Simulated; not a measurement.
## CsBr: convergence with smearing width

Input of the first run (smearing width 0.3 eV); the others differ in this setting and in those tied to it:

Contents of input.yaml:

```yaml
crystal:
  lattice:
    - [4.32562222, 0.0, 0.0]
    - [0.0, 4.32562222, 0.0]
    - [0.0, 0.0, 4.32562222]
  atoms:
    - { symbol: Cs, position: [0.0, 0.0, 0.0] }
    - { symbol: Br, position: [0.5, 0.5, 0.5] }
kpoints:
  mp_grid: { grid: [6, 6, 6] }
scf:
  occupations: { method: fermi_dirac, width: 0.3 }
hamiltonian:
  xc: pbe
  pseudopotentials: { kind: all_electron, lapw: { basis_error: 0.001 } }
output:
  forces: true
  stress: true
  eigenvalues: true
```

Potentials or basis: all-electron LAPW, scalar-relativistic.

Command:

```console
$ dft run input.yaml --threads 1 --pin off --max-ram 3072MiB --backend cpu --events-out ev --progress --plain --runs-dir out
```

The cell comes from a database or a generator and needn't be the stable form of this composition.

Hardware: 1 thread of Intel(R) Xeon(R) Processor @ 2.50GHz (Skylake/Cascade Lake), with other jobs on the host.

```
smearing width  energy less the tightest run, at zero smearing (meV/atom)  SCF cycles  CPU time (s)  peak memory (GiB)
        0.3 eV                                                       0.24           8            11               0.28
        0.2 eV                                                       0.00           8            10               0.28
       0.15 eV                                                       0.00           8            10               0.27
        0.1 eV                                                       0.00           8            10               0.27
       0.05 eV                                                       0.00           8            11               0.27
      0.025 eV                                                       0.00           8            10               0.27
       0.01 eV                                                       0.00           8            10               0.27
```

Against the tightest run, the energy stays within 1 meV/atom from 0.3 eV on. The tightest run that finished is the yardstick and may itself not be fully converged.

Caveat, for the tightest run too: spin-orbit coupling is left out, which moves the levels of the heavy elements.
